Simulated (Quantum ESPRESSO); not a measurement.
Crystal: SrFeO3.

```xyz
5
Lattice="3.8288 0.0000 0.0000 0.0000 3.8288 0.0000 0.0000 0.0000 3.8288" Properties=species:S:1:pos:R:3 pbc="T T T"
Sr    0.0000    0.0000    0.0000
Fe    1.9144    1.9144    1.9144
O     1.9144    1.9144    0.0000
O     1.9144    0.0000    1.9144
O     0.0000    1.9144    1.9144
```

The cell is a database's computed one.

Base run:

```yaml
Program: Quantum ESPRESSO 7.5
Functional: PBEsol
Potentials_or_basis: GBRV 1.5 PBEsol
Cutoff: 762 eV
Density_cutoff: 6095 eV
k_mesh: 5 × 5 × 5
Occupations: fermi-dirac, width 0.05 eV
Spin: collinear spin, ferromagnetic start
Starting_moments: "[0.0, 3.0, 0.0, 0.0, 0.0] μB"
Hubbard_terms: Fe d U = 8 eV
```

Its results: band gap on the k mesh none (metal or under the smearing width); pressure 7.5 GPa; net moment 4.17 μB per cell; site moments Sr +0.00; Fe +3.73; O +0.02 μB.

Problem. After a change of settings the same cell gave: band gap on the k mesh none (metal or under the smearing width); pressure -3.0 GPa; net moment 3.76 μB per cell; site moments Sr +0.01; Fe +2.95; O +0.15 μB. Which change was it?
A. k mesh from 5 × 5 × 5 to 7 × 7 × 7; hubbard terms from Fe d U = 8 eV to none; hubbard projectors from atomic to none
B. hubbard terms from Fe d U = 8 eV to Fe d U = 2 eV
C. hubbard terms from Fe d U = 8 eV to Fe d U = 1 eV
D. hubbard terms from Fe d U = 8 eV to none

Solution. C.

Caveats: a cell with one magnetic atom can't hold antiferromagnetic order, which such compounds often take.

Not every run made on this cell is shown here.

Wall time of the runs with 5 atoms in the input: PBEsol single point, 80 s on 2 MPI ranks of AMD EPYC (Zen 3); PBEsol+U single point (7 runs), 74 s to 1.7 min each on 2 MPI ranks of AMD EPYC (Zen 3); PBEsol band structure, 88 s on 2 MPI ranks of Intel Xeon 6975P-C (Granite Rapids). This isn't a like-for-like benchmark. The hosts were shared, so the times are rough.
